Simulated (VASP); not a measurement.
Write the native input for VASP 6.6.1 that does the following.

* Task: band structure
* Functional: PBE
* Potentials or basis: VASP PAW PBE potentials, release 64 (Sr_sv, As, Fe)
* Cutoff: 500 eV
* k mesh: 10 × 10 × 10
* Occupations: fermi-dirac, width 0.05 eV
* Spin: collinear spin, ferromagnetic start
* Starting moments: [0.0, 0.0, 0.0, 3.0, 3.0] μB
* Further INCAR settings: ALGO = Normal; EDIFF = 1e-06

Crystal: SrFe2As2.

```xyz
5
Lattice="-1.9622 1.9622 6.1822 1.9622 -1.9622 6.1822 1.9622 1.9622 -6.1822" Properties=species:S:1:pos:R:3 pbc="T T T"
Sr    0.0000    0.0000    0.0000
As    0.0000    0.0000    7.9132
As    0.0000    0.0000    4.4512
Fe    0.0000    1.9621    3.0911
Fe    1.9622    0.0000    3.0911
```

These files were run (other wordings do the same):

POSCAR

```
SrFe2As2
1.0
   -1.9621500000      1.9621500000      6.1822000000
    1.9621500000     -1.9621500000      6.1822000000
    1.9621500000      1.9621500000     -6.1822000000
Sr As Fe
1 2 2
Direct
    0.0000000000      0.0000000000      0.0000000000
    0.6400000000      0.6400000000      0.0000000000
    0.3600000000      0.3600000000      0.0000000000
    0.7500000000      0.2500000000      0.5000000000
    0.2500000000      0.7500000000      0.5000000000
```

INCAR.step1

```
SYSTEM = SrFe2As2
ALGO     = Normal         ! electronic algorithm
EDIFF    = 1E-6           ! SCF threshold, eV
ENCUT    = 500            ! plane-wave cutoff, eV
GGA      = PE             ! functional
ISIF     = 2              ! what is computed and relaxed
ISMEAR   = -1             ! smearing method
ISPIN    = 2              ! spin polarisation
LASPH    = .TRUE.         ! aspherical terms in the spheres
LCHARG   = .TRUE.         ! write CHGCAR
LMAXMIX  = 4              ! l up to which the mixer works
LORBIT   = 11             ! projections on sites
LREAL    = .FALSE.        ! projectors in reciprocal space
LWAVE    = .FALSE.        ! write WAVECAR
MAGMOM   = 0 0 0 3 3      ! initial moments
NELM     = 120            ! most SCF steps
PREC     = Accurate       ! precision mode
SIGMA    = 0.05           ! smearing width, eV
```

KPOINTS.step1

```
k-points
0
G
  10 10 10
  0 0 0
```

INCAR.step2

```
SYSTEM = SrFe2As2
ALGO     = Normal         ! electronic algorithm
EDIFF    = 1E-6           ! SCF threshold, eV
ENCUT    = 500            ! plane-wave cutoff, eV
GGA      = PE             ! functional
ICHARG   = 11             ! starting density
ISIF     = 2              ! what is computed and relaxed
ISMEAR   = 0              ! smearing method
ISPIN    = 2              ! spin polarisation
LASPH    = .TRUE.         ! aspherical terms in the spheres
LCHARG   = .FALSE.        ! write CHGCAR
LMAXMIX  = 4              ! l up to which the mixer works
LORBIT   = 11             ! projections on sites
LREAL    = .FALSE.        ! projectors in reciprocal space
LWAVE    = .FALSE.        ! write WAVECAR
MAGMOM   = 0 0 0 3 3      ! initial moments
NELM     = 120            ! most SCF steps
PREC     = Accurate       ! precision mode
SIGMA    = 0.05           ! smearing width, eV
```

KPOINTS.step2

```
path GXYSGZS1NPY1Z,XP
15
line-mode
reciprocal
 0.0000000000  0.0000000000  0.0000000000  G
 0.0000000000  0.0000000000  0.5000000000  X

 0.0000000000  0.0000000000  0.5000000000  X
-0.0503672584  0.0503672584  0.5000000000  Y

-0.0503672584  0.0503672584  0.5000000000  Y
-0.2751836292  0.2751836292  0.2751836292  S

-0.2751836292  0.2751836292  0.2751836292  S
 0.0000000000  0.0000000000  0.0000000000  G

 0.0000000000  0.0000000000  0.0000000000  G
 0.5000000000  0.5000000000 -0.5000000000  Z

 0.5000000000  0.5000000000 -0.5000000000  Z
 0.2751836292  0.7248163708 -0.2751836292  S1

 0.2751836292  0.7248163708 -0.2751836292  S1
 0.0000000000  0.5000000000  0.0000000000  N

 0.0000000000  0.5000000000  0.0000000000  N
 0.2500000000  0.2500000000  0.2500000000  P

 0.2500000000  0.2500000000  0.2500000000  P
 0.5000000000  0.5000000000 -0.0503672584  Y1

 0.5000000000  0.5000000000 -0.0503672584  Y1
 0.5000000000  0.5000000000 -0.5000000000  Z

 0.0000000000  0.0000000000  0.5000000000  X
 0.2500000000  0.2500000000  0.2500000000  P
```

Potentials or basis: VASP PAW PBE potentials, release 64 (Sr_sv, As, Fe).

The run is started by

```sh
$ cat potpaw_PBE.64/Sr_sv/POTCAR potpaw_PBE.64/As/POTCAR potpaw_PBE.64/Fe/POTCAR > POTCAR
$ cp INCAR.step1 INCAR
$ cp KPOINTS.step1 KPOINTS
$ mpirun -np 1 vasp_std > vasp.out
$ cp INCAR.step2 INCAR
$ cp KPOINTS.step2 KPOINTS
$ mpirun -np 1 vasp_std > vasp.out
```

It gave:

```json
{"Band gap along the path": "none (metal or under the smearing width)", "Net moment": "1.28 μB per cell"}
```

Caveat: the log is that of the step along the path at fixed density, whose energy, stress, charges and moments have no meaning; only a ferromagnetic start was run, and an antiferromagnetic order may lie lower in energy.

Run time: 36 min on 1 thread of Intel(R) Xeon(R) Platinum 8259CL CPU @ 2.50GHz (Skylake/Cascade Lake), on a shared host, peak memory 0.87 GiB.
